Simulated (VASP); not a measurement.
Wanted: the native input for a VASP 6.6.1 run.

- Task: single point
- Functional: PBEsol
- Potentials or basis: VASP PAW PBE potentials, release 64 (Li_sv, Br)
- Cutoff: 520 eV
- k mesh: 8 × 8 × 8
- Occupations: gaussian, width 0.02 eV
- Spin: no spin polarisation
- Dipole correction: no
- Further INCAR settings: ALGO = Normal; EDIFF = 1e-06; NBANDS = 12

The structure of LiBr lies in POSCAR:

```
LiBr
1.0
    3.4523358861      0.0000000000      0.0000000000
    0.0000000000      3.4523358861      0.0000000000
    0.0000000000      0.0000000000      3.4523358861
Li Br
1 1
Direct
    0.0000000000      0.0000000000      0.0000000000
    0.5000000000      0.5000000000      0.5000000000
```

The cell isn't the ideal one: Cs replaced by Li, lengths x 0.809, strained and moved within the space group.

These files were run (other wordings do the same):

INCAR

```
SYSTEM = LiBr
ALGO = Normal ; EDIFF = 1E-6
ENCUT = 520 ; GGA = PS
ISIF = 2 ; ISMEAR = 0
LASPH = .True. ; LCHARG = .True.
LELF = .True. ; LREAL = .False.
LVHAR = .True. ; LWAVE = .False.
NBANDS = 12 ; NELM = 100
PREC = Accurate ; SIGMA = 0.02
```

KPOINTS

```
k-points
0
Gamma
  8 8 8
  0 0 0
```

Potentials or basis: VASP PAW PBE potentials, release 64 (Li_sv, Br).

Launch:

```sh
$ cat potpaw_PBE.64/Li_sv/POTCAR potpaw_PBE.64/Br/POTCAR > POTCAR
$ mpirun -np 1 vasp_std > vasp.out
```

Results of the run:

* Band gap on the k mesh: 3.09 eV, indirect (least direct gap 3.71 eV)

Wall time 13 s on 1 thread of Intel(R) Xeon(R) Platinum 8259CL CPU @ 2.50GHz (Skylake/Cascade Lake), with other jobs on the host, peak memory 0.16 GiB.
